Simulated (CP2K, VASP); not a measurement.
One calculation of TiO2, 8 ways

The starting cell:

```
CELL_PARAMETERS angstrom
4.59984 0.00000 0.00000
0.00000 4.59984 0.00000
0.00000 0.00000 2.95921
ATOMIC_POSITIONS crystal
Ti 0.00000 0.00000 0.50000
Ti 0.50000 0.50000 0.00000
O 0.30432 0.30432 0.50000
O 0.19568 0.80432 0.00000
O 0.80432 0.19568 0.00000
O 0.69568 0.69568 0.50000
```

The cell is a database's computed one, not the measured one.

Alike in all runs: task relaxation of cell and atoms; functional PBE; k mesh 6 × 6 × 9; occupations fermi-dirac, width 0.05 eV; no spin polarisation; no spin-orbit coupling.

```csv
program and potentials,plane-wave cutoff (eV),notes,equilibrium volume (Å³/atom)
"CP2K, POTENTIAL_UZH Ti GTH-PBE-q12, O GTH-PBE-q6; TZVP-MOLOPT-PBE-GTH basis",-,atomic basis; 8 valence electrons an atom on average,10.70
"VASP, PBE PAW files O, Ti_sv, release 54, 600 eV",600,8 valence electrons an atom on average,10.67
"VASP, PBE PAW files O, Ti, 580 eV",580,5.33 valence electrons an atom on average,10.75
"VASP, PBE PAW files O_GW, Ti_sv_GW, 680 eV",680,8 valence electrons an atom on average,10.61
"VASP, PBE PAW files O_GW, Ti_sv_GW, 630 eV",630,8 valence electrons an atom on average,10.60
"VASP, PBE PAW files O_h, Ti_sv, 980 eV",980,8 valence electrons an atom on average,10.68
"VASP, PBE PAW files O_s, Ti_sv, 480 eV",480,8 valence electrons an atom on average,10.67
"VASP, PBE PAW files O, Ti_pv, 600 eV",600,7.33 valence electrons an atom on average,10.70
```

The equilibrium volume spans 10.60 (VASP, PBE PAW files O_GW, Ti_sv_GW, 630 eV) to 10.75 Å³/atom (VASP, PBE PAW files O, Ti, 580 eV). Relaxations stop with a little pressure left, so the last digit of a volume isn't settled. Rows in atomic bases carry the error of their basis and grid, which can be large.

The functional is the same throughout but for its coding, so the spread measures potentials, basis and numerics; runs on potential files found faulty are left out.

For rutile TiO2 the treatment of the titanium core matters more than the hardness of the oxygen potential. With the standard O file, the volume falls from 10.75 to 10.70 and 10.67 Å³/atom as Ti 3p and then 3s join the valence. These shells occupy much the same region of space as 3d, so freezing them in their atomic form probably misses part of their response to the ionic, partly covalent Ti–O bond. Exchanging O for O_s or O_h beside Ti_sv changes almost nothing.

Valence count alone doesn't fix the volume, however: the GW pairs lie lowest and CP2K higher, all with the same electrons treated explicitly. Since the GW runs change both elements' potentials, their contraction can't be assigned to either.

All eight volumes exceed both that of the starting cell and the measured one, as expected from PBE's tendency to underbind oxides. Agreement among potentials is therefore no measure of accuracy against experiment.

Wall times: PBE cell relaxation in CP2K, 20 min on one thread. They ran on various Arm Neoverse and Intel Xeon processors. The hosts were shared with other jobs, which can slow a run.
